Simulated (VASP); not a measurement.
# GaAs (Pmm2) in VASP: reference runs, part 2 of 2

VASP 6.6.1. The steps go on from the part before.

## (3) Single point, PBE (atoms moved at random, drawn with an rms of 0.05 Å)

File INCAR:

```
PREC = Accurate
ENCUT = 520
EDIFF = 1E-7
ISMEAR = -1
SIGMA = 0.05
LREAL = F
LASPH = T
NELM = 100
ALGO = Normal
ISIF = 2
LWAVE = F
LCHARG = F
GGA = PE
NBANDS = 16
```

File KPOINTS:

```
regular mesh
0
Gamma
  10 5 9
```

File POSCAR:

```
GaAs
1.0
    2.6750630000      0.0000000000      0.0000000000
    0.0000000000      5.2694780000      0.0000000000
    0.0000000000      0.0000000000      2.8221000000
As Ga
1 1
Direct
   -0.0001760000      0.0063760000     -0.0037540000
   -0.0269720000      0.5016870000      0.6458210000
```

Potentials or basis: VASP PAW PBE potentials, release 64 (As, Ga_d).

Started as:

```
$ cat potpaw_PBE.64/As/POTCAR potpaw_PBE.64/Ga_d/POTCAR > POTCAR
$ mpirun -np 1 vasp_std > vasp.out
```

OUTCAR:

```text
PREC = Accurate
   ENCUT = 520
   EDIFF = 1E-7
   ISMEAR = -1
   LREAL = F
   LASPH = T
   NELM = 100
   ISIF = 2
   GGA = PE

 ion  position               nearest neighbor table
   1  1.000  0.006  0.996-   2 2.79   2 2.84
   2  0.973  0.502  0.646-   1 2.79   1 2.84

  LATTYP: Found a simple orthorhombic cell.
 ALAT       =     2.6750630000
 B/A-ratio  =     1.0549658083
 C/A-ratio  =     1.9698519250

  Lattice vectors:

[... 639 lines left out ...]
     16      17.7474      0.00000

 [... further k-points ...]

------------------------ aborting loop because EDIFF is reached ----------------------------------------

  FORCE on cell =-STRESS in cart. coord.  units (eV):
  Direction    XX          YY          ZZ          XY          YZ          ZX
  --------------------------------------------------------------------------------------
  -------------------------------------------------------------------------------------
  Total       -0.3132991      0.2112634      0.1800091      0.0000666     -0.0199518      0.0012982
  in kB      -12.6181505      8.5086543      7.2498845      0.0026837     -0.8035621      0.0522848
  external PRESSURE =       1.0467961 kB  Pullay stress =       0.0000000 kB

 VOLUME and BASIS-vectors are now :
 -----------------------------------------------------------------------------
  energy-cutoff  :      520.00
  volume of cell :       39.78
      direct lattice vectors                 reciprocal lattice vectors
     2.675063000  0.000000000  0.000000000     0.373822972  0.000000000  0.000000000
     0.000000000  5.269478000  0.000000000     0.000000000  0.189772118  0.000000000
     0.000000000  0.000000000  2.822100000     0.000000000  0.000000000  0.354346054

 POSITION                                       TOTAL-FORCE (eV/Angst)
 -----------------------------------------------------------------------------------
      2.67459      0.03360      2.81151        -0.024567     -0.050991     -0.058426
      2.60291      2.64363      1.82257         0.024567      0.050991      0.058426
 -----------------------------------------------------------------------------------
    total drift:                                0.000248      0.000209      0.000060

  FREE ENERGIE OF THE ION-ELECTRON SYSTEM (eV)
  ---------------------------------------------------
  free  energy   TOTEN  =        -7.4023063364 eV

  energy  without entropy=       -7.3944062325  energy(sigma->0) =       -7.39835628
```

stdout:

```text
POSCAR found type information on POSCAR AsGa
 POSCAR found :  2 types and       2 ions
 scaLAPACK will be used
 LDA part: xc-table for (Slater+PW92), standard interpolation
 POSCAR, INCAR and KPOINTS ok, starting setup
 FFT: planning ... GRIDC
 FFT: planning ... GRID_SOFT
 FFT: planning ... GRID
 WAVECAR not read
 entering main loop
```

What came out:

```yaml
Free_energy: -7.4023 eV
Pressure: 0.1 GPa
Largest_force: 0.081 eV/Å
Band_gap_on_the_k_mesh: none (metal or under the smearing width)
```

Forces in eV/Å, atoms in the order of the input:
```
As  -0.025 -0.051 -0.058
Ga   0.025  0.051  0.058
```

Stress tensor (GPa, compression positive):
```
-1.26  0.00  0.01
 0.00  0.85 -0.08
 0.01 -0.08  0.72
```

## (4) Equation of state, PBE, 18.70 Å³/atom (volume scaled by 0.94)

File INCAR:

```
SYSTEM = GaAs
ALGO = Normal ; EDIFF = 1E-7
ENCUT = 520 ; GGA = PE
ISIF = 2 ; ISMEAR = -1
LASPH = .True. ; LCHARG = .False.
LREAL = .False. ; LWAVE = .False.
NBANDS = 16 ; NELM = 60
PREC = Accurate ; SIGMA = 0.05
```

File KPOINTS:

```
k-points
0
Gamma
  10 5 9
  0 0 0
```

File POSCAR:

```
GaAs
1.0
    2.6204545547      0.0000000000      0.0000000000
    0.0000000000      5.1619074490      0.0000000000
    0.0000000000      0.0000000000      2.7644899574
As Ga
1 1
Direct
    0.0000000000      0.0000000000      0.0006130000
    0.0000000000      0.5000000000      0.6493870000
```

Started as:

```
$ cat potpaw_PBE.64/As/POTCAR potpaw_PBE.64/Ga_d/POTCAR > POTCAR
$ mpirun -np 1 vasp_std > vasp.out
```

It converged, with:

- Free energy: -7.3712 eV
- Pressure: 4.5 GPa
- Largest force: 0.032 eV/Å
- Band gap on the k mesh: none (metal or under the smearing width)

## (5) Equation of state, PBE, 19.09 Å³/atom (volume scaled by 0.96)

File INCAR:

```
PREC = Accurate
ENCUT = 520
EDIFF = 1E-7
ISMEAR = -1
SIGMA = 0.05
LREAL = False
LASPH = True
NELM = 80
ALGO = Normal
ISIF = 2
LWAVE = False
LCHARG = False
GGA = PE
NBANDS = 16
```

File KPOINTS:

```
regular mesh
0
Gamma
  10 5 9
```

File POSCAR:

```
GaAs
1.0
    2.6389090681      0.0000000000      0.0000000000
    0.0000000000      5.1982601076      0.0000000000
    0.0000000000      0.0000000000      2.7839588380
As Ga
1 1
Direct
    0.0000000000      0.0000000000      0.0006130000
    0.0000000000      0.5000000000      0.6493870000
```

Started as:

```
$ cat potpaw_PBE.64/As/POTCAR potpaw_PBE.64/Ga_d/POTCAR > POTCAR
$ mpirun -np 1 vasp_std > vasp.out
```

Results (log left out):

| Item | Value |
| --- | --- |
| Free energy | -7.3895 eV |
| Pressure | 2.9 GPa |
| Largest force | 0.042 eV/Å |
| Band gap on the k mesh | none (metal or under the smearing width) |

## (6) Equation of state, PBE, 19.49 Å³/atom (volume scaled by 0.98)

File INCAR:

```
ALGO = Normal ; EDIFF = 1E-7
ENCUT = 520 ; GGA = PE
ISIF = 2 ; ISMEAR = -1
LASPH = T ; LCHARG = F
LREAL = F ; LWAVE = F
NBANDS = 16 ; NELM = 80
PREC = Accurate ; SIGMA = 0.05
```

File KPOINTS:

```
k-points
0
Gamma
  10 5 9
```

File POSCAR:

```
GaAs
1.0
    2.6571090161      0.0000000000      0.0000000000
    0.0000000000      5.2341113102      0.0000000000
    0.0000000000      0.0000000000      2.8031591608
As Ga
1 1
Direct
    0.0000000000      0.0000000000      0.0006130000
    0.0000000000      0.5000000000      0.6493870000
```

Potentials or basis: VASP PAW PBE potentials, release 64 (As, Ga_d).

Started as:

```
$ cat potpaw_PBE.64/As/POTCAR potpaw_PBE.64/Ga_d/POTCAR > POTCAR
$ mpirun -np 1 vasp_std > vasp.out
```

The run converged. Its results:

| Property | Result |
| --- | --- |
| Free energy | -7.4000 eV |
| Pressure | 1.4 GPa |
| Largest force | 0.051 eV/Å |
| Band gap on the k mesh | none (metal or under the smearing width) |

## (7) Equation of state, PBE, 20.29 Å³/atom (volume scaled by 1.02)

File INCAR:

```
SYSTEM = GaAs
PREC = Accurate
ENCUT = 520
EDIFF = 1E-7
ISMEAR = -1
SIGMA = 0.05
LREAL = .FALSE.
LASPH = .TRUE.
NELM = 80
ALGO = Normal
ISIF = 2
LWAVE = .FALSE.
LCHARG = .FALSE.
GGA = PE
NBANDS = 16
```

File KPOINTS:

```
regular mesh
0
G
  10 5 9
  0 0 0
```

File POSCAR:

```
GaAs
1.0
    2.6927791653      0.0000000000      0.0000000000
    0.0000000000      5.3043762223      0.0000000000
    0.0000000000      0.0000000000      2.8407899486
As Ga
1 1
Direct
    0.0000000000      0.0000000000      0.0006130000
    0.0000000000      0.5000000000      0.6493870000
```

Started as:

```
$ cat potpaw_PBE.64/As/POTCAR potpaw_PBE.64/Ga_d/POTCAR > POTCAR
$ mpirun -np 1 vasp_std > vasp.out
```

It converged, with:

```yaml
Free_energy: -7.4011 eV
Pressure: -1.1 GPa
Largest_force: 0.066 eV/Å
Band_gap_on_the_k_mesh: none (metal or under the smearing width)
```

## (8) Equation of state, PBE, 20.69 Å³/atom (volume scaled by 1.04)

File INCAR:

```
SYSTEM = GaAs
  PREC = Accurate
  ENCUT = 520
  EDIFF = 1E-7
  ISMEAR = -1
  SIGMA = 0.05
  LREAL = .False.
  LASPH = .True.
  NELM = 60
  ALGO = Normal
  ISIF = 2
  LWAVE = .False.
  LCHARG = .False.
  GGA = PE
  NBANDS = 16
```

File KPOINTS:

```
Automatic mesh
0
Gamma
  10 5 9
  0 0 0
```

File POSCAR:

```
GaAs
1.0
    2.7102652343      0.0000000000      0.0000000000
    0.0000000000      5.3388211889      0.0000000000
    0.0000000000      0.0000000000      2.8592371535
As Ga
1 1
Direct
    0.0000000000      0.0000000000      0.0006130000
    0.0000000000      0.5000000000      0.6493870000
```

Started as:

```
$ cat potpaw_PBE.64/As/POTCAR potpaw_PBE.64/Ga_d/POTCAR > POTCAR
$ mpirun -np 1 vasp_std > vasp.out
```

It converged, with:

```
Free energy            : -7.3930 eV
Pressure               : -2.2 GPa
Largest force          : 0.073 eV/Å
Band gap on the k mesh : none (metal or under the smearing width)
```

## (9) Equation of state, PBE, 21.08 Å³/atom (volume scaled by 1.06)

File INCAR:

```
ALGO = Normal ; EDIFF = 1E-7
ENCUT = 520 ; GGA = PE
ISIF = 2 ; ISMEAR = -1
LASPH = T ; LCHARG = F
LREAL = F ; LWAVE = F
NBANDS = 16 ; NELM = 60
PREC = Accurate ; SIGMA = 0.05
```

File KPOINTS:

```
k-points
0
Gamma
  10 5 9
```

File POSCAR:

```
GaAs
1.0
    2.7275285356      0.0000000000      0.0000000000
    0.0000000000      5.3728273363      0.0000000000
    0.0000000000      0.0000000000      2.8774493462
As Ga
1 1
Direct
    0.0000000000      0.0000000000      0.0006130000
    0.0000000000      0.5000000000      0.6493870000
```

Potentials or basis: VASP PAW PBE potentials, release 64 (As, Ga_d).

Started as:

```
$ cat potpaw_PBE.64/As/POTCAR potpaw_PBE.64/Ga_d/POTCAR > POTCAR
$ mpirun -np 1 vasp_std > vasp.out
```

It converged, with:

- Free energy: -7.3799 eV
- Pressure: -3.1 GPa
- Largest force: 0.078 eV/Å
- Band gap on the k mesh: none (metal or under the smearing width)

## (10) Equation of state, PBE

Potentials or basis: VASP PAW PBE potentials, release 64 (As, Ga_d).

This step only gathers the single runs of the series.

Results:

```
Equilibrium volume                        : 19.92 Å³/atom
Bulk modulus at fixed shape and positions : 62 GPa
Pressure derivative of the bulk modulus   : 4.4
```

Energy against volume, from the lowest point:
```tsv
volume (Å³/atom)	energy (meV/atom)
18.697	16.24
19.095	7.11
19.493	1.83
19.890	0.00
20.288	1.27
20.686	5.33
21.084	11.89
```

Caveat: the cell was scaled at fixed shape and fractional positions, which overstates the stiffness of a crystal with free parameters, most of all of layers and chains.

## (11) Summary

```tsv
task	cell	gap on the mesh (eV)	pressure (GPa)	largest force (eV/Å)
single point	as given	none	0.1	0.06
single point	atoms moved at random, drawn with an rms of 0.05 Å	none	0.1	0.08
equation of state	as given	-	-	-
```

Alike in all rows: level PBE; potentials or basis VASP PAW PBE potentials, release 64 (As, Ga_d); no spin polarisation; k mesh 10 × 5 × 9; cutoff (eV) 520; smearing fermi-dirac 0.05 eV.

Caveats: the cell was scaled at fixed shape and fractional positions, which overstates the stiffness of a crystal with free parameters, most of all of layers and chains (some runs).

Total energies depend on the potentials used, so only differences within one code and one set of settings carry meaning.
